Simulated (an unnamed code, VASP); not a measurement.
## Cross-check of B27P26 (V_P) between VASP and the unnamed code

Wanted: the spread between two codes on one cell, functional and k mesh. The cell is taken from a series of runs on this material, whose earlier steps may have relaxed, scaled, displaced or heated it; both programs get it as it stands.

Calculated with the unnamed code; plane waves, with VASP 6.6.1 beside it; r2SCAN.

### Step 1. Starting point

The cell holds 53 atoms: 27 B and 26 P. Its edges and angles: a = 9.767 Å, b = 9.767 Å, c = 9.767 Å, α = 60.0°, β = 60.0°, γ = 60.0°. It derives from BP (BP (F-43m)). Nearest the centre at fractional (0.250, 0.583, 0.583): B18 at 2.32 Å, B9 at 2.34 Å, B17 at 2.34 Å, B15 at 2.35 Å, P49 at 3.26 Å, P52 at 3.26 Å, P31 at 3.26 Å, P34 at 3.26 Å. The cell carries charge +3.

As a file:

```xyz
53
Lattice="0.0000 6.9066 6.9066 6.9066 0.0000 6.9066 6.9066 6.9066 0.0000" Properties=species:S:1:pos:R:3 pbc="T T T"
B    13.8047    6.9073    6.9046
B     9.1950    9.2003   13.8051
B    11.5139    4.6128    6.9019
B     9.1954   13.8097    9.1949
B     4.5958    2.3039    2.3017
B     6.9053   11.5197    9.1982
B    11.5146   13.8122   11.5155
B     6.9053    9.2019   11.5160
B     9.4057   11.3175   11.3103
B    13.7905    9.2115    9.2061
B     9.1971    4.6131    9.2194
B    11.5044    6.9262    9.2082
B     9.1977    9.2228    4.6089
B     4.5875    4.6132    4.6094
B     6.7035    7.1130    4.4033
B    11.5046    9.2124    6.9210
B     6.7028    4.4098    7.1065
B     9.3941    7.1013    7.0949
B    13.8049   11.5132   11.5115
B     9.1986    6.9067   11.5116
B    11.5036    9.2110   11.4932
B     9.1991   11.5131    6.9045
B     4.5863    6.9026    6.8984
B     6.9052    9.2218    6.9017
B    11.5040   11.4980    9.2060
B     6.9053    6.9049    9.2192
B     9.2187    9.2123    9.2082
P     3.4533    3.4626    3.4531
P     5.7494    5.7424    3.4491
P     8.0780    8.0727    3.4483
P     5.7491    3.4561    5.7333
P    10.3621    8.0690    5.7336
P     8.0776    3.4549    8.0662
P    10.3618    5.7435    8.0616
P    12.6626    8.0624    8.0541
P     3.4468    5.7648    5.7567
P     5.7487    8.0721    5.7787
P     8.0583   10.3745    5.7549
P     5.7480    5.7848    8.0661
P     8.0373    8.0689    8.0616
P    10.3555   10.3698    8.0540
P     8.0576    5.7639   10.3662
P    10.3549    8.0618   10.3632
P    12.6634   10.3705   10.3637
P     3.4539    8.0672    8.0593
P     5.7566   10.3695    8.0578
P     8.0590   12.6723    8.0507
P     5.7563    8.0665   10.3598
P     8.0360   10.3632   10.3560
P    10.3654   12.6918   10.3551
P     8.0582    8.0599   12.6635
P    10.3648   10.3626   12.6854
P    12.6679   12.6714   12.6617
```

### Step 2. The unnamed code: single point, r2SCAN

The unnamed code runs on its PAW soft_1 files.

A single point takes one fixed geometry, so differences don't come from the geometry; what else differs is listed under the comparison.

Contents of input.yaml:

```yaml
crystal:
  checkpoint: "../qp3_M2.relax.run"
  host: checkpoint
total_charge: 3
basis:
  ecutwfc: 500
  xc_grid: 2
hamiltonian:
  xc: r2scan
  pseudopotentials: { kind: paw, paw: { folder: soft_1 } }
kpoints:
  mp_grid: { grid: [2, 2, 2], shift: [0.5, 0.5, 0.5] }
magnetization:
  spin_polarized: true
  initial_magnetization: 2
  spin_locking: { lock_magnetization: hard }
scf:
  occupations: { method: fixed }
  max_iter: 60
output:
  forces: true
  eigenvalues: true
  charged_corrections:
    epsilon: 9.31
    static_epsilon: 9.42
    defect_position: [0.25, 0.583333, 0.583333]
  eigenstates: { localisation: true }
  populations: true
  efg: {}
checkpoint:
  read: "../qp3_M2.relax.run"
  write: "../qp3_M2.point.run"
  compress: false
  write_wavefunctions: false
  write_every: 100000
```

Run with:

```sh
$ dft run input.yaml --threads 4 --pin off --max-ram 7536MiB --backend cpu --events-out ev --progress --plain --runs-dir out
```

Numbers of over 12 decimals in the logs are rounded to 6 here.

What it wrote:

```text
Warning: This run holds its total moment fixed (magnetization.spin_locking.lock_magnetization: hard) and mixes its density by anderson or broyden (scf.mixing.algorithm, typed or taken by auto). Slabs with a fixed moment have converged under broyden above another state at the same moment, at the default mixing steps and at smaller ones, and under scf.lower_state_search: standard, light or off a state that such a mixer [...]
crystal.checkpoint: the structure is that of <dir>, a `relax` run, at its step 7: its result, under r2scan at a charge of 3 e; 53 atoms read, 0 with a starting moment; crystal.structure_sha256 for this input is
Engine: dft, x86_64-unknown-linux-gnu
Pseudopotentials: kind: paw
Pseudopotential: B, paw, valence charge 3, recommended cutoff 500 eV (meta_gga), soft_1/B.paw
Pseudopotential: P, paw, valence charge 5, recommended cutoff 500 eV (meta_gga), soft_1/P.paw
Functional definition: r2SCAN
  parameter k0 = 0.174
  parameter k1 = 0.065
  parameter a1 = 4.9479
  exchange = r2scan_x(k0 = k0, k1 = k1, a1 = a1)
  correlation = r2scan_c
Crystal: 53 atoms, lattice volume = 658.912 Å³
Basis set: ecut = 500 eV, 16625 PW (Γ), exchange–correlation on 144×144×144 points (8 copies of the dense FFT grid, shifted against one another)
Bands: 158, of which v1, the nominal top of the filled ones, is band 104 counted from 1 (103 counted from 0)
Symmetry: 1 space group operations
Space group: P1 (ITA 1), of the structure as read, at distance tolerance 8.7e-5 Å
Magnetic group: BNS 1.1 (UNI 1), of the structure as read, at distance tolerance 8.7e-5 Å
k-points: 4 of 8 (time reversal used)
Non-local potential: B, projectors of the file, l = 0: 2, l = 1: 2, l = 2: 1
Non-local potential: P, projectors of the file, l = 0: 2, l = 1: 2, l = 2: 1
PAW form: soft (Blöchl's): semilocal exchange-correlation on the pseudo side does not see the compensation charge
PAW frozen core: B, regenerated for the run's functional (the file was generated under x = pbe(κ = 0.804, μ = 0.219515), c = pbe(β = 0.066725))
PAW frozen core: P, regenerated for the run's functional (the file was generated under x = pbe(κ = 0.804, μ = 0.219515), c = pbe(β = 0.066725))
PAW one-centre angular grid: B, 302 points (default); XC on 223 of its mesh's 2233 points in the sphere
PAW one-centre angular grid: P, 302 points (default); XC on 160 Gauss nodes
Initial density: read from a saved state, or passed on in memory by an earlier SCF of this step, an earlier step, the calling program or the single point that the run made first
Stability of the state it starts from, as read at its close in the collinear treatment: not read, because the mixer in use, unlike msr1, does not test its closes by its own steps (another_mixer); its run was given moments
Starting moments: Σ|m| = 2 μB on 53 of 53 sites; this step starts from the density that it was given
Initial wavefunctions: those read from a saved state, or passed on in memory by an earlier step or the calling program
Functional: x = r2scan, c = r2scan; τ floored in thin density (d = 2e-4 eV/Å³)
SCF iter   1: F=—  HF=-24009.875692 eV  |F-HF|=—  |Δ(HF+E_count)|=         —  Δρ=2.69e-7 (↑2.69e-7 ↓2.64e-7)  dr2=2.01e-9  dr2_τ=8.13e-12  dr2_m=3.06e-11  M=2.000 μB ∫|m|=2.148 μB  β_m=1.20  ethr=3.06e-12  ⟨swp⟩=3.8  Hψ=2949  notcnv=0
preconditioner: auto → Resta (q_TF=auto, 2.251 Å⁻¹)  ε∞=4.6  [insulator: Δε(μ)=0.052 eV  Ē_g=11.018 eV  n_scr=136 (ndim 8)  ℏωp=20.9 eV  f_vac=0.000  ε∞_Penn≈4.6]
spin=Collinear: Resta preconditioning applied to the charge; magnetization (m = ρ↑ − ρ↓) channel mixes plain (no charge-response kernel on spin).
SCF iter   2: F=-24009.875692 eV  HF=-24009.875692 eV  |F-HF|=5.06e-10  |Δ(HF+E_count)|=  5.71e-10  Δρ=2.01e-7 (↑2.01e-7 ↓1.96e-7)  dr2=1.21e-9  dr2_τ=3.52e-12  dr2_m=3.64e-12  M=2.000 μB ∫|m|=2.148 μB  ethr=1.00e-12  ⟨swp⟩=2.0  Hψ=1694  notcnv=0
SCF 1 converged in 2 iterations: F = -24009.875692 eV  dr2 = 1.21e-9
  greatest PAW one-centre occupation: 0.761 electrons in one spin orbital (limit 2), on the P atom at site 44 (counted from 0), in its partial waves of l = 0
this state was not tested for a lower state beside it, because the mixer in use, unlike msr1, does not test its closes by its own steps (another_mixer; see scf.mixing.algorithm and scf.lower_state_search)
SCF converged after 2 iterations
Magnetization: 2.0000 μB (105.0000 up, 103.0000 down)
Absolute magnetization: 2.1511 μB (∫|ρ↑−ρ↓|, with the PAW one-centre terms)
[...]
atom  52  B  V_zz =    +0.341984   η = 0.4604   by run symmetry: allowed
            electrostatic potential = -324.311719 V   contact ρ = 485.211990 e/Å³   contact ρ_s (e/Å³): all electrons +0.129651, valence +0.130005
  atom  53  P  V_zz =    -0.727136   η = 0.8895   by run symmetry: allowed
            electrostatic potential = -1494.021075 V   contact ρ = 16084.463282 e/Å³   contact ρ_s (e/Å³): all electrons +0.000975, valence -0.002721
--- Charged-cell corrections in eV (Makov–Payne, q = +3.000 e, ε = 9.310 of the electrons, 9.420 with the ions) ---
  F (periodic)     = -24009.875692  (uncorrected; the corrections below are reported, never added to it)
  E_corr1          = +2.310176  (monopole, q²α_M/2εL)
  F Makov-Payne    = n/a  (the rows are of the electrons' constant alone; dft place-levels tells what screens the charge)
  no potential alignment in this run, which stands beside a crystal: run the host's input off dft write-host-input, and read the two finished runs by dft place-levels (neither reads a slab, a wire or a sheet, whose cell leaves a vacuum)
--- Band table (eV; the first three rows and the last of 8) ---
  k-point 0 ↑: bands = [... 100 lower, 7.0038, 7.0301, 7.2324, 7.7591, 7.7864, 9.2450, 9.6775, 9.6788, ... 50 higher]
  k-point 1 ↑: bands = [... 100 lower, 6.8201, 6.9777, 7.2299, 7.5183, 7.9053, 8.7996, 9.5304, 9.6785, ... 50 higher]
  k-point 2 ↑: bands = [... 100 lower, 6.8140, 6.9868, 7.2342, 7.5303, 7.9040, 8.8004, 9.5300, 9.6789, ... 50 higher]
  k-point 3 ↓: bands = [... 100 lower, 6.8639, 7.0739, 7.2892, 7.6377, 8.5744, 9.4045, 10.1712, 10.2746, ... 50 higher]
--- Löwdin populations: 53 sites ---
  site symbol       q [e]    m [muB]
     0      B      3.5575     0.0237
     1      P      4.2923     0.0095
     2      B      3.5585     0.0252
     3      P      4.2803    -0.0011
     4      B      3.5571     0.0331
     5      P      4.2794    -0.0026
     6      B      3.5577     0.0270
     7      P      4.2800    -0.0020
     8      B      3.5598     0.0382
     9      B      3.5555     0.0355
    10      P      4.2774    -0.0064
    11      B      3.5584     0.0301
    12      P      4.2794    -0.0020
    13      B      3.5575     0.0307
    14      P      4.2780    -0.0048
    15      B      3.3138     0.2427
    16      P      4.2923     0.0194
    17      B      3.5226     0.0254
    18      P      4.2805     0.0235
    19      B      3.5590     0.0284
    20      P      4.2792     0.0000
    21      B      3.5221     0.0289
    22      P      4.2807     0.0214
    23      B      3.5587     0.0293
[...]
45      B      3.5572     0.0330
    46      P      4.2794    -0.0022
    47      B      3.5224     0.0257
    48      P      4.2805     0.0233
    49      B      3.5588     0.0290
    50      P      4.2792    -0.0000
    51      B      3.5219     0.0296
    52      P      4.2807     0.0212
  spilling = 0.008309 (of n_electrons = 208.000000)
```

Elapsed: 30 s, on 4 threads of Intel Xeon Platinum 8375C at 2.90GHz (Ice Lake), shared host; peak memory 3 GiB.

### Step 3. VASP: single point, r2SCAN

The same cell, functional and mesh now go to VASP, with its own data sets.

Lines of VASP's logs that name or quote its potential files are left out.

Contents of INCAR:

```
SYSTEM = B27P26
PREC = Accurate
ENCUT = 460
EDIFF = 1E-06
NELM = 200
ISMEAR = 0
SIGMA = 0.01
LREAL = Auto
ALGO = Normal
METAGGA = R2SCAN
LASPH = .TRUE.
NELECT = 208
NBANDS = 144
ISPIN = 2
MAGMOM = 0.02 0.01 0.02 0.02 0.02 0.02 0.02 0.02 0.08 0.01 0.02 0.01 0.02 0.02 0.08 0.01 0.09 0.11 0.02 0.01 0.01 0.02 0.01 0.02 0.01 0.02 0.02 0.01 0 0 0 0 0 0 0.01 0.01 0.01 0.01 0 0 0.01 0.01 0.01 0.01 0.01 0.01 0.01 0.01 0 0 0.01 0.01 0.01
LORBIT = 11
LWAVE = .FALSE.
LCHARG = .FALSE.
ISIF = 2
ISYM = 0
NUPDOWN = 2
GGA_COMPAT = .FALSE.
LMIXTAU = .TRUE.
KPAR = 4
```

Contents of POSCAR:

```
B27P26
1.0
    0.0000000000      6.9066245691      6.9066245691
    6.9066245691      0.0000000000      6.9066245691
    6.9066245691      6.9066245691      0.0000000000
B P
27 26
Direct
    0.0005217248      0.9991807894      0.9995756617
    0.9997943890      0.9990309632      0.3323023457
    0.0000595560      0.9992537999      0.6678267098
    0.9997075978      0.3316129432      0.9997793060
    0.0007144769      0.3325519718      0.3328689665
    0.9999552809      0.3318319498      0.6679710369
    0.9999873382      0.6673298885      0.9998578016
    0.9999486200      0.6674339374      0.3323797814
    0.9572014581      0.6804026089      0.6814414098
    0.3349714159      0.9979595127      0.9987482264
    0.3355746760      0.9992908816      0.3323462217
    0.3351852499      0.9980628693      0.6676471135
    0.3354761991      0.3318427537      0.9998755387
    0.3355567577      0.3318341058      0.3323798841
    0.3484190407      0.2891332280      0.6814597853
    0.3350982728      0.6669826714      0.9987549967
    0.3484714832      0.6804677792      0.2900237089
    0.3476477456      0.6796127401      0.6805438743
    0.6674612703      0.9992760957      0.9995112995
    0.6674504707      0.9992939332      0.3325593541
    0.6660746825      0.9980096015      0.6675751872
    0.6673614536      0.3323248283      0.9995970087
    0.6670939814      0.3317125098      0.3323245001
    0.6673539862      0.3319321647      0.6678556121
    0.6660252053      0.6668943272      0.9987522003
    0.6673898441      0.6674484651      0.3323615543
    0.6661594527      0.6670841984      0.6676729048
    0.2506584658      0.2493147909      0.2506854320
    0.2491937111      0.2502010134      0.5822409231
    0.2492491569      0.2500186549      0.9195816079
    0.2490574179      0.5810606511      0.2513476203
    0.2490766835      0.5810851145      0.9192222460
    0.2492920322      0.9186065375      0.2509378346
    0.2492696149      0.9179525335      0.5823207844
    0.2500379278      0.9161012854      0.9173027885
    0.5845603393      0.2489413166      0.2501163212
    0.5865408490      0.2501460473      0.5822059498
    0.5843014745      0.2489389792      0.9178125711
    0.5866016332      0.5812788687      0.2509643850
    0.5859033607      0.5813282326      0.5823742995
    0.5840932908      0.5820305063      0.9173338825
    0.5844023254      0.9165044764      0.2501444324
    0.5842217931      0.9162501552      0.5830277849
    0.5842747171      0.9162643383      0.9172491598
    0.9174267684      0.2494657808      0.2506160731
    0.9172875605      0.2493853094      0.5840997646
    0.9167999173      0.2488429798      0.9180061833
    0.9172346227      0.5827451729      0.2506978058
    0.9181867159      0.5812401275      0.5822786642
    0.9180749352      0.5812311570      0.9195542296
    0.9168815453      0.9166438267      0.2500963785
    0.9181882696      0.9185169309      0.5821942753
    0.9168841543      0.9163791404      0.9177888754
```

Contents of KPOINTS:

```
Points of the shifted mesh
8
Reciprocal
 0.2500000000  0.2500000000  0.2500000000 1
 0.2500000000  0.2500000000  0.7500000000 1
 0.2500000000  0.7500000000  0.2500000000 1
 0.2500000000  0.7500000000  0.7500000000 1
 0.7500000000  0.2500000000  0.2500000000 1
 0.7500000000  0.2500000000  0.7500000000 1
 0.7500000000  0.7500000000  0.2500000000 1
 0.7500000000  0.7500000000  0.7500000000 1
```

Potentials, in the order of the species: B and P (PBE family, release 64).

Run with:

```sh
$ mpirun -np 8 vasp_std
```

What it wrote:

```text
[banner, memory and clock lines left out]
running    8 mpi-ranks, on    1 nodes
[...]
|                                                                             |
|           W    W    AA    RRRRR   N    N  II  N    N   GGGG   !!!           |
|           W    W   A  A   R    R  NN   N  II  NN   N  G    G  !!!           |
|           W    W  A    A  R    R  N N  N  II  N N  N  G       !!!           |
|           W WW W  AAAAAA  RRRRR   N  N N  II  N  N N  G  GGG   !            |
|           WW  WW  A    A  R   R   N   NN  II  N   NN  G    G                |
|           W    W  A    A  R    R  N    N  II  N    N   GGGG   !!!           |
|                                                                             |
|     For optimal performance we recommend to set                             |
|       NCORE = 2 up to number-of-cores-per-socket                            |
|     NCORE specifies how many cores store one orbital (NPAR=cpu/NCORE).      |
|     This setting can greatly improve the performance of VASP for DFT.       |
[...]
DAV:   5    -0.516477084581E+03   -0.45925E-01   -0.45820E-01  5760   0.140E+00BRMIX: very serious problems
 the old and the new charge density differ
 old charge density:   211.00000 new  208.00000
BRMIX: very serious problems
 the old and the new charge density differ
 old charge density:   211.00000 new  208.00000
BRMIX: very serious problems
 the old and the new charge density differ
 old charge density:   211.00000 new  208.00000
BRMIX: very serious problems
 the old and the new charge density differ
 old charge density:   211.00000 new  208.00000
    0.383E+01
DAV:   6    -0.492330652768E+03    0.24146E+02   -0.20415E+01  5256   0.972E+00    0.232E+01
DAV:   7    -0.464357613760E+03    0.27973E+02   -0.57202E+00  5680   0.586E+00    0.450E+00
DAV:   8    -0.469884243657E+03   -0.55266E+01   -0.92119E+00  4960   0.744E+00    0.204E+00
DAV:   9    -0.471691920127E+03   -0.18077E+01   -0.10338E+00  5288   0.304E+00    0.114E+00
[...]
DAV:  17    -0.471776448870E+03   -0.13224E-04   -0.11049E-05  5296   0.946E-03    0.284E-03
DAV:  18    -0.471776451426E+03   -0.25556E-05   -0.10988E-06  3504   0.335E-03    0.181E-03
DAV:  19    -0.471776451858E+03   -0.43157E-06   -0.24120E-07  2976   0.142E-03
   1 F= -.47177645E+03 E0= -.47177641E+03  d E =-.787397E-04  mag=     2.0000
```

OUTCAR, selected parts (step 3):

```text
  FREE ENERGIE OF THE ION-ELECTRON SYSTEM (eV)
  ---------------------------------------------------
  free  energy   TOTEN  =      -471.7764518576 eV

  energy  without entropy=     -471.7763731179  energy(sigma->0) =     -471.77641249

 magnetization (x)
# of ion       s       p       d       tot
------------------------------------------
    1        0.001   0.016   0.000   0.017
    2        0.001   0.013   0.000   0.014
    3        0.002   0.020   0.000   0.022
    4        0.001   0.015   0.000   0.016
    5        0.003   0.024   0.000   0.026
    6        0.002   0.020   0.000   0.022
    7        0.002   0.019   0.000   0.020
    8        0.002   0.017   0.000   0.018
    9        0.014   0.083   0.000   0.097
   10        0.004   0.008   0.000   0.012
   11        0.002   0.017   0.000   0.019
   12        0.005   0.010   0.000   0.015
   13        0.002   0.018   0.000   0.020
[...]
--------------------------------------------------
tot          0.109   0.905   0.000   1.015

[... 1 further part left out ...]
```

The run ends at a pressure of -13.95 GPa, with forces up to 0.067 eV/Å.

### Step 4. Comparison

Known differences besides the potentials themselves: VASP starts from the moments at which the unnamed code ended; VASP keeps PBE cores, the unnamed code makes them for the functional; fixed occupations in the unnamed code, narrow Gaussian smearing in VASP; the cutoff is 500 eV in the unnamed code and 460 eV in VASP (PREC = Accurate, projectors in real space); site moments are counted in spheres of each program's own size. Total energies have different zeros and are not compared.

Compared:

| quantity | unnamed code | VASP | difference |
| --- | --- | --- | --- |
| total moment, fixed by the input (μB) | 2.00 | 2.00 | 0.00 |
| moment on B18 (μB) | 0.11 | 0.12 | -0.02 |
| moment on B15 (μB) | 0.08 | 0.10 | -0.01 |
| moment on B9 (μB) | 0.08 | 0.10 | -0.01 |
| moment on B17 (μB) | 0.09 | 0.09 | -0.01 |

Forces on 7 of the 53 atoms, those with the largest forces and the largest differences (eV/Å; atoms numbered as in POSCAR):

| atom | unnamed code x, y, z | VASP x, y, z |
| --- | --- | --- |
| B17 | -0.002, -0.002, -0.001 | 0.012, 0.011, 0.058 |
| P28 | -0.004, -0.002, 0.008 | -0.029, 0.031, 0.040 |
| P30 | 0.000, 0.000, -0.001 | -0.036, -0.005, -0.039 |
| P32 | -0.002, -0.001, 0.011 | -0.021, -0.011, 0.061 |
| P33 | 0.001, 0.002, -0.001 | -0.037, 0.021, -0.052 |
| P39 | 0.002, 0.000, 0.000 | 0.011, -0.029, -0.049 |
| P50 | 0.000, 0.000, 0.000 | -0.005, -0.035, -0.042 |

The forces differ by 20 meV/Å r.m.s., where the r.m.s. force is 0.004 eV/Å in the unnamed code and 0.022 eV/Å in VASP: the atoms lie near their places of rest in the unnamed code, so a percentage would say little (all taken over all components). The cell carries a charge of +3 e against a uniform background, so its pressure also hangs on how the neutralising background is counted, and in a defect's cell a gap may be the spacing between its levels.

### Step 5. Summary of results

```yaml
r_m_s_force_difference_single_point_r2scan: 20 meV/Å
```

**Reading.** The r.m.s. force difference is 20 meV/Å (single point, r2SCAN), beyond the 12 meV/Å picked in this series as the mark of a large difference. What causes the difference of the single point, r2SCAN pair stays open here. Such differences can come from data sets, numerical settings and the points named under the comparisons, not from the functional's error against experiment.

[Lines on the potential files, build, host, timing and source positions are cut from VASP's logs without a mark.]

[Logs are printed without paths, hosts, clocks, repeated set-up lines and the standing remarks that a program may print on its own settings, such as how far it seeks lower states.]

[Hosts, paths, dates, database ids (printed as entryN), source tags and the programs' standing remarks are cut or masked in the printed files.]

[VASP runs that did not converge can be left out without a line of their own.]
